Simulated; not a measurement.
AlIr under changes of volume

One of the cells (13.427 Å³/atom); the others are scaled copies at fixed shape and fractional positions:

```
Ir Al
1.0
     2.99455    0.00000    0.00000
     0.00000    2.99455    0.00000
     0.00000    0.00000    2.99455
Ir Al
1 1
Cartesian
  1.4973 1.4973 1.4973
  0.0000 0.0000 0.0000
```

The cell comes from a database or a generator and needn't be the stable form of this composition.

* Program: an electronic-structure code
* Functional: r2SCAN
* Potentials or basis: built-in PAW
* Cutoff: 500 eV (not typed: the program's choice for these potentials)
* k mesh: 9 × 9 × 9
* Occupations: fermi-dirac, width 0.05 eV
* Spin: no spin polarisation

```csv
volume (Å³/atom),energy over the lowest point (meV/atom),pressure (GPa)
12.621,38.81,17.1
12.890,15.81,10.5
13.158,3.24,4.7
13.427,0.00,-0.6
13.695,?,?
13.964,17.68,-9.5
14.232,36.92,-13.3
```

Question: What does the run at 13.695 Å³/atom give?

Answer: Energy over the lowest point 5.11 meV/atom; pressure -5.3 GPa.

Worked out: A Birch-Murnaghan fit of order 3 (a polynomial in V^(-2/3)) to the other rows has its minimum at 13.39 Å³/atom with B0 = V·E''(V) = 252 GPa and B' = 4.5. It gives 5.08 meV/atom at 13.695 Å³/atom, against the run's 5.11, and -dE/dV = -5.3 GPa, against -5.3.

Energies are extrapolated to zero smearing.

Caveats: the PAW data sets come from PBE, with cores solved anew for the run's functional, which leaves a small shift of forces and pressure.

Run times: 7 timed runs behind this (r2SCAN single point; inputs of 2 atoms) took 2 to 2.4 s of wall time each (median 2 s), on one thread of Intel Xeon at 2.3 GHz. Launch command: `dft run input.yaml --threads 1 --pin off --max-ram 3584MiB --backend cpu --events-out ev --progress --plain --runs-dir out`. The hosts were shared, so the times are rough. The program was a development build.
